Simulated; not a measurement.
# WSeS: the cost of one run

Computed with an electronic-structure code (DFT PBE without U, plane waves, PAW, no spin–orbit coupling unless a run says so, unless a step's input says otherwise).

## Step 1: The structure to begin with

It takes space group P-3m1 (No. 164, trigonal). The conventional cell has a = 3.248 Å, b = 3.248 Å, c = 13.459 Å, α = 90.00°, β = 90.00°, γ = 120.00°. S (site symmetry 3m) is surrounded by 3 W at 2.42 Å. Se (site symmetry 3m) is surrounded by 3 W at 2.53 Å. W (site symmetry 3m) is surrounded by 3 S at 2.42 Å and 3 Se at 2.53 Å.

Coordinates:

```
CELL_PARAMETERS angstrom
3.24811 0.00000 0.00000
-1.62406 2.81295 0.00000
0.00000 0.00000 13.45876
ATOMIC_POSITIONS crystal
S 0.66667 0.33333 0.37024
S 0.33333 0.66667 0.62976
Se 0.33333 0.66667 0.86928
Se 0.66667 0.33333 0.13072
W 0.33333 0.66667 0.25685
W 0.66667 0.33333 0.74315
```

Magnetic order typed: opposed in the cell.

An earlier series on this cell reached its lowest free state from «random orbitals: drawn by pairs, first filling», perhaps among other starts (it ended without moments).

## Step 2: Random orbitals: single harmonics, second filling

input.yaml reads:

```yaml
crystal:
  lattice:
    - [3.24811322, 0.0, 0.0]
    - [-1.62405661, 2.81294856, 0.0]
    - [0.0, 0.0, 13.45876355]
  atoms:
    - { symbol: S, position: [0.6666666667, 0.3333333333, 0.37023793] }
    - { symbol: S, position: [0.3333333333, 0.6666666667, 0.62976207] }
    - { symbol: Se, position: [0.3333333333, 0.6666666667, 0.86927589] }
    - { symbol: Se, position: [0.6666666667, 0.3333333333, 0.13072411] }
    - { symbol: W, position: [0.3333333333, 0.6666666667, 0.25684664], spin: 0.3 }
    - { symbol: W, position: [0.6666666667, 0.3333333333, 0.74315336], spin: -0.3 }
basis:
  ecutwfc: 420
  ecutrho_ratio: 4
kpoints:
  mp_grid: { grid: [7, 7, 2] }
hamiltonian:
  xc: pbe
  hubbard:
    sites:
      - { site: 4, l: d, u_eff: 0.0, starting_ns: [{ spin: up, occupation_matrix: s4up }, { spin: down, occupation_matrix: s4down }] }
      - { site: 5, l: d, u_eff: 0.0, starting_ns: [{ spin: up, occupation_matrix: s5up }, { spin: down, occupation_matrix: s5down }] }
    occupation_matrices:
      s4up:
        matrix:
          - [0.97, 0.0, 0.0, 0.0, 0.0]
          - [0.0, 0.02, 0.0, 0.0, 0.0]
          - [0.0, 0.0, 0.02, 0.0, 0.0]
          - [0.0, 0.0, 0.0, 0.02, 0.0]
          - [0.0, 0.0, 0.0, 0.0, 0.02]
      s4down:
        matrix:
          - [0.02, 0.0, 0.0, 0.0, 0.0]
          - [0.0, 0.02, 0.0, 0.0, 0.0]
          - [0.0, 0.0, 0.97, 0.0, 0.0]
          - [0.0, 0.0, 0.0, 0.02, 0.0]
          - [0.0, 0.0, 0.0, 0.0, 0.02]
      s5up:
        matrix:
          - [0.02, 0.0, 0.0, 0.0, 0.0]
          - [0.0, 0.02, 0.0, 0.0, 0.0]
          - [0.0, 0.0, 0.97, 0.0, 0.0]
          - [0.0, 0.0, 0.0, 0.02, 0.0]
          - [0.0, 0.0, 0.0, 0.0, 0.02]
      s5down:
        matrix:
          - [0.97, 0.0, 0.0, 0.0, 0.0]
          - [0.0, 0.02, 0.0, 0.0, 0.0]
          - [0.0, 0.0, 0.02, 0.0, 0.0]
          - [0.0, 0.0, 0.0, 0.02, 0.0]
          - [0.0, 0.0, 0.0, 0.0, 0.02]
    ns_hold: { iters: 12 }
scf:
  occupations: { method: gaussian, width: 0.05 }
  lower_state_search: "off"
  max_iter: 150
output:
  forces: true
  stress: true
  eigenvalues: true
  populations: true
  hubbard: { sites: [{ site: 4, l: d }, { site: 5, l: d }] }
magnetization:
  spin_polarized: true
```

The typed matrices put 0.97 on the chosen orbitals and 0.02 on the others, and are held for 12 cycles.

The run is started by

```sh
> dft run input.yaml --threads 4 --pin off --max-ram 6144MiB --backend cpu --events-out ev --progress --plain --runs-dir out
```

Q: Estimate wall time and peak memory on 4 threads of Arm Neoverse V2, shared host.

About 47 s, with a peak of 0.67 GiB.
